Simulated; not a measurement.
**SrGe2Rh2: what changed settings do**

The reference input for the program (plane-wave DFT with PAW):

```yaml
crystal:
  lattice:
    - [-2.0991827923, 2.0991827923, 5.4202056601]
    - [2.0991827923, -2.0991827923, 5.4202056601]
    - [2.0991827923, 2.0991827923, -5.4202056601]
  atoms:
    - { symbol: Sr, position: [0.0, 0.0, 0.0] }
    - { symbol: Ge, position: [0.63366937, 0.63366937, 0.0] }
    - { symbol: Ge, position: [0.36633063, 0.36633063, 0.0] }
    - { symbol: Rh, position: [0.25, 0.75, 0.5] }
    - { symbol: Rh, position: [0.75, 0.25, 0.5] }
basis:
  ecutwfc: 420
kpoints:
  mp_grid: { grid: [6, 6, 6] }
hamiltonian:
  xc: pbe
scf:
  occupations: { method: gaussian, width: 0.1 }
output:
  forces: true
  stress: true
  eigenvalues: true
```

Command:

```bash
dft run input.yaml --threads 1 --pin off --max-ram 1331MiB --backend cpu --events-out ev --progress --plain --runs-dir out
```

The run converges in 9 SCF iterations on 30 irreducible k-points: pressure 2.61 GPa, largest force 0.282 eV/Å, no gap.

The inputs are trials, many of them unsound on purpose. Their numbers show the effect of the settings and aren't properties of the material. Each trial's input is given as a difference from the reference's; energies are extrapolated to zero smearing where there is one, and pressure is positive in compression. Charged cells sit in a uniform background, and their pressures hang on that convention.

Problem. Trial 1:

```diff
 kpoints:
-  mp_grid: { grid: [6, 6, 6] }
+  mp_grid: { grid: [2, 2, 2] }
 hamiltonian:
-  xc: pbe
+  xc: rpbe
 scf:
+  convergence: { dr2_threshold: "1e-7 eV" }
```

What happens?

Solution. The run converges in 8 SCF iterations on 4 irreducible k-points: pressure 4.07 GPa, largest force 0.527 eV/Å, no gap. It warns that the SCF threshold is loose for the stress. Forces of RPBE on these PAW sets can be off by 10 %.

Problem. Trial 2:

```diff
 basis:
-  ecutwfc: 420
+  ecutwfc: 170
 kpoints:
-  mp_grid: { grid: [6, 6, 6] }
+  mp_grid: { grid: [3, 1, 2] }
 scf:
+  max_iter: 30
+  convergence: { dr2_threshold: "1e-7 eV" }
```

What happens?

Solution. The run converges in 10 SCF iterations on 4 irreducible k-points: energy 21.17 eV per atom above the reference, pressure 16.69 GPa (unreliable at so low a cutoff), largest force 1.901 eV/Å (unreliable too), no gap. It warns that the cutoff lies under the recommended one, 420 eV for these potentials; that the SCF threshold is loose for the stress; that the mesh lowers the symmetry.

Problem. Trial 3:

```diff
 basis:
-  ecutwfc: 420
+  ecutwfc: 220
 hamiltonian:
-  xc: pbe
+  xc: lda
 scf:
+  max_iter: 80
+  convergence: { dr2_threshold: "1e-11 eV" }
```

What happens?

Solution. The run converges in 13 SCF iterations on 30 irreducible k-points: pressure -6.63 GPa (unreliable at so low a cutoff), largest force 0.600 eV/Å (unreliable too), no gap. It warns that the cutoff lies under the recommended one, 420 eV for these potentials.

Problem. Trial 4:

```diff
 kpoints:
-  mp_grid: { grid: [6, 6, 6] }
+  mp_grid: { grid: [2, 2, 2] }
 scf:
-  occupations: { method: gaussian, width: 0.1 }
+  occupations: { method: methfessel_paxton, width: "0.005 Ry" }
```

What does the program give?

Solution. The run converges in 7 SCF iterations on 4 irreducible k-points: energy 37.6 meV per atom below the reference, pressure 1.28 GPa, largest force 0.387 eV/Å, no gap.

Problem. Trial 5 (atoms moved):

```diff
 crystal:
   atoms:
-    - { symbol: Sr, position: [0.0, 0.0, 0.0] }
-    - { symbol: Ge, position: [0.63366937, 0.63366937, 0.0] }
-    - { symbol: Ge, position: [0.36633063, 0.36633063, 0.0] }
-    - { symbol: Rh, position: [0.25, 0.75, 0.5] }
-    - { symbol: Rh, position: [0.75, 0.25, 0.5] }
+    - { symbol: Sr, position: [-0.0032469211, 0.0008382159, 0.0011116923] }
+    - { symbol: Ge, position: [0.6334312391, 0.6285603022, -0.0025306219] }
+    - { symbol: Ge, position: [0.3652310264, 0.3767725819, 0.011234405] }
+    - { symbol: Rh, position: [0.2590066355, 0.7522135993, 0.5042772862] }
+    - { symbol: Rh, position: [0.7399324715, 0.2579047148, 0.4953891451] }
 basis:
-  ecutwfc: 420
+  ecutwfc: "8 Ha"
 kpoints:
-  mp_grid: { grid: [6, 6, 6] }
+  mp_grid: { grid: [2, 2, 2] }
 scf:
-  occupations: { method: gaussian, width: 0.1 }
+  occupations: { method: gaussian }
```

What happens?

Solution. The run converges in 8 SCF iterations on 8 irreducible k-points: energy 4.03 eV per atom above the reference, pressure 1.65 GPa (unreliable at so low a cutoff), largest force 1.269 eV/Å (unreliable too), no gap. It warns that the cutoff lies under the recommended one, 420 eV for these potentials.

Problem. Trial 6:

```diff
+total_charge: 1
 kpoints:
-  mp_grid: { grid: [6, 6, 6] }
+  mp_grid: { grid: [2, 2, 2], shift: [0.5, 0.5, 0.5] }
 hamiltonian:
+  dispersion: mbd
 scf:
+  max_iter: 50
```

How does this run end?

Solution. The program refuses the input:

```text
Error: YAML parse error: error: line 19 column 15: hamiltonian.dispersion: `mbd` is not `none`, `rvv10`, `d3bj`, `d3bjatm`, `d4` or a map `{method: …, s8: …, a1: …, a2_bohr: …}` (numbers without units, a2 in bohr) or `{method: …, functional: …}`
```

Next try, with these keys changed back:

```diff
 hamiltonian:
-  dispersion: mbd
```

The run converges in 11 SCF iterations on 3 irreducible k-points: pressure 8.85 GPa (with the neutralising background of the charged cell), largest force 0.578 eV/Å, no gap.

Problem. Trial 7:

```diff
 kpoints:
-  mp_grid: { grid: [6, 6, 6] }
+  mp_grid: { kspacing: 1.5 }
 scf:
-  occupations: { method: gaussian, width: 0.1 }
+  occupations: { method: methfessel_paxton, width: 0.059 }
```

What happens?

Solution. The run converges in 7 SCF iterations on 4 irreducible k-points: energy 37.5 meV per atom below the reference, pressure 1.28 GPa, largest force 0.384 eV/Å, no gap.

Problem. Trial 8:

```diff
 kpoints:
-  mp_grid: { grid: [6, 6, 6] }
+  mp_grid: { grid: [2, 2, 2] }
+  band_path: { path: [[0, 0, 0], [0.5, 0, 0], [0.5, 0.5, 0.5]], npoints: 8 }
 hamiltonian:
+  dispersion: d3bj
 scf:
+  n_extra_bands: 8
```

What does the program give?

Solution. The run converges in 8 SCF iterations on 4 irreducible k-points: pressure -2.44 GPa, largest force 0.416 eV/Å, no gap.

Problem. Trial 9 (origin moved):

```diff
 crystal:
   atoms:
-    - { symbol: Sr, position: [0.0, 0.0, 0.0] }
-    - { symbol: Ge, position: [0.63366937, 0.63366937, 0.0] }
-    - { symbol: Ge, position: [0.36633063, 0.36633063, 0.0] }
-    - { symbol: Rh, position: [0.25, 0.75, 0.5] }
-    - { symbol: Rh, position: [0.75, 0.25, 0.5] }
+    - { symbol: Sr, position: [0.908, 0.506, 0.85] }
+    - { symbol: Ge, position: [1.54166937, 1.13966937, 0.85] }
+    - { symbol: Ge, position: [1.27433063, 0.87233063, 0.85] }
+    - { symbol: Rh, position: [1.158, 1.256, 1.35] }
+    - { symbol: Rh, position: [1.658, 0.756, 1.35] }
 scf:
-  occupations: { method: gaussian, width: 0.1 }
+  occupations: { method: tetrahedron_uncorrected }
```

What happens?

Solution. The run converges in 9 SCF iterations on 30 irreducible k-points: energy 16.8 meV per atom above the reference, pressure 2.74 GPa, largest force 0.320 eV/Å, no gap. It warns that the printed bands weren't solved further after the SCF.

Wall time of the runs with 5 atoms in the input, where recorded: PBE single point (7 runs), 3.4 to 22 s each; RPBE single point, 7.2 s; PBE+D3(BJ) single point, 11 s; LDA single point, 12 s. They ran on one thread (processor not recorded). This isn't a like-for-like benchmark. The program was a development build.
